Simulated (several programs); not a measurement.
# Ca4Sb2O (I4/mmm) from semi-empirical methods to plane-wave DFT

Ca4Sb2O (started from an entry of an open crystallographic database), relaxed with r2SCAN in the unnamed code, was computed with several methods. Space group I4/mmm (No. 139), tetragonal; a = 4.685 Å, c = 16.291 Å in the conventional setting, 25.54 Å³ an atom. Ca is surrounded by 2 O at 2.34 Å and 4 Sb at 3.26 Å; Ca is surrounded by 1 O at 2.69 Å and 5 Sb at 3.19–3.34 Å; Sb is surrounded by 9 Ca at 3.19–3.34 Å; O is surrounded by 6 Ca at 2.34–2.69 Å. No spin polarisation and no zero-point or thermal motion.

```
Ca Sb O
1.0
    -2.34228    2.34228    8.14531
     2.34228   -2.34228    8.14531
     2.34228    2.34228   -8.14531
Ca Sb O
4 2 1
Direct
  0.50000 0.00000 0.50000
  0.00000 0.50000 0.50000
  0.33484 0.33484 0.00000
  0.66516 0.66516 0.00000
  0.13915 0.13915 0.00000
  0.86085 0.86085 0.00000
  0.50000 0.50000 0.00000
```

Gaps and times are for a single point on this cell; volume and bulk modulus come from each method's own relaxation or energy curve at fixed shape, which is too stiff where a cell has free coordinates or axes. Times are rough, from shared hosts (Arm Neoverse V1; NVIDIA H100 80GB HBM3), and each method has its own mesh and cell size. A dagger marks a closed or tiny gap in a crystal that DFT finds insulating: a failure of the method or a wrong SCF state. A double dagger marks a value from a curve with shape and coordinates held. PM7 (MOPAC): levels, charges or heat of formation failed a check of plausibility, so no values are given. A star marks a curve whose lowest point is an end point. PM6 (MOPAC), PM7 (MOPAC), GFN1-xTB (tblite) treat a cluster of cells at its zone centre, which samples few k points: where these miss a band edge, the gap comes out too large for that reason alone. Gaps from k meshes are read at a limited set of points (mesh, symmetry points, PBE's band edges), so each method's own least gap may be somewhat smaller. xTB and the PM methods were fitted mostly to molecules, and can miss a solid's gap by electronvolts. Minimal bases can be far off for gaps. Times of the plane-wave rungs are withheld (a dash), since they come from other jobs, hosts and meshes; the meshes of hybrids and Hartree-Fock don't converge their gaps to the digits shown. d marks a direct gap, i an indirect one (no mark: not told apart), a dash a value that wasn't computed or didn't pass its checks.

```
                          method              kind  gap (eV)  own volume (Å³/atom)  bulk modulus (GPa)  atoms computed  processor time
light PBE (260 eV, its own mesh)  light plane-wave    0.92 i                     –                   –               7           5.5 s
               GFN1-xTB (tblite)     tight binding     0.08†               22.92*‡                   –         cluster               –
                     PM6 (MOPAC)    semi-empirical      2.05                     –                   –         cluster               –
                         PBE+SOC         semilocal    0.73 i                     –                   –               7               –
                             PBE         semilocal    0.91 i                 25.85                 50‡               7               –
                     PM7 (MOPAC)    semi-empirical         –                     –                   –         cluster               –
                           HSE06            hybrid    1.57 i                     –                   –               7               –
                            PBE0            hybrid    2.21 i                     –                   –               7               –
                  PBE/SZV (CP2K)       small basis    0.79 i                     –                   –               7               –
                          r2SCAN         semilocal    1.27 i                 25.54                 55‡               7               –
                 PBE/DZVP (CP2K)       small basis    0.85 i                26.20‡                 48‡               7               –
```

Against HSE06 (1.57 eV) and with closed or daggered gaps left aside, the nearest gap at the points sampled is that of r2SCAN (-0.30 eV) and the farthest that of PBE+SOC (-0.85 eV). HSE06 is only a yardstick of convenience, and nearness to it can be luck.

Volumes against r2SCAN's: PBE +1.2 %.

Runs without a result: GFN2-xTB (tblite) (single point), GLLB-SC (GPAW) (single point, out of time).

Only the rows marked +SOC include spin-orbit coupling.
